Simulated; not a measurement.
**SnC2O4: O-17 NMR of the central transition**

Cell: a computed structure from the Materials Project (it need not be an observed phase).

```cif
data_SnC2O4
_symmetry_space_group_name_H-M 'C2/c'
_symmetry_Int_Tables_number 15
_cell_length_a 10.5613
_cell_length_b 5.7992
_cell_length_c 8.5011
_cell_angle_alpha 90.000
_cell_angle_beta 125.194
_cell_angle_gamma 90.000
loop_
_atom_site_label
_atom_site_type_symbol
_atom_site_symmetry_multiplicity
_atom_site_Wyckoff_symbol
_atom_site_fract_x
_atom_site_fract_y
_atom_site_fract_z
Sn Sn 4 e 0.5000 0.3983 0.2500
C C 8 f 0.3013 0.2049 0.4684
O7 O 8 f 0.5699 0.6920 0.4627
O11 O 8 f 0.2520 0.0368 0.3541
```

One atom of each set is listed; the run and its k-mesh use a cell of 14 atoms with edges of 6.02, 6.02, 8.50 Å.

All values are calculated (DFT, r2SCAN, plane waves and PAW, scalar-relativistic, 500 eV cutoff, Γ-centred 6×6×5 k-points, Fermi–Dirac smearing 0.05 eV), not measured.

O-17 has I = 5/2 and Q = -25.58 mb (Pyykkö 2018); at 18.8 T its Larmor frequency is ν₀ = 108.6 MHz. Only the quadrupole interaction is simulated: positions count from each site's isotropic chemical shift, and J coupling is left out, as are shift anisotropy and dipolar coupling, which fast spinning averages.

Q: What does the O-17 spectrum (fast magic-angle spinning) show for each site?

A: 

```json
{"site": "O7", "first shell": "1 C at 1.28 Å, 1 Sn at 2.27 Å, angle 119°; also 1 Sn at 2.98 Å", "C_Q (MHz)": "-6.18", "η": "0.96", "P_Q (MHz)": "7.06", "δ_QIS (ppm)": "-25.4", "breadth (kHz)": "6.08"}
{"site": "O11", "first shell": "1 C at 1.26 Å; also 1 Sn at 2.41 Å", "C_Q (MHz)": "7.25", "η": "0.51", "P_Q (MHz)": "7.56", "δ_QIS (ppm)": "-29.1", "breadth (kHz)": "7.33"}
```

δ_QIS = −(ν_Q²/30ν₀²)[I(I+1) − 3/4](1 + η²/3) × 10⁶ ppm with ν_Q = 3|C_Q|/[2I(2I−1)]; it falls as 1/B₀² in ppm, and the breadth as 1/B₀ in kHz.

At this cell the principal stresses reach 5 GPa in size with r2SCAN, which can matter for small gradients. The largest force is 0.9 eV/Å, so the atoms aren't at the calculated equilibrium and relaxing them would move these values. Without spin–orbit coupling (the program notes it for Sn) the gradients can shift by some per cent, and by up to a factor of two, as the program warns.

The run behind this (14 atoms in its input) took 1.8 min of wall time on one thread of Arm Neoverse V2. Launch command: `dft run input.yaml --threads 1 --pin off --max-ram 2560MiB --backend cpu --events-out ev --progress --plain --runs-dir out`. The host was shared, and the program was a development build.
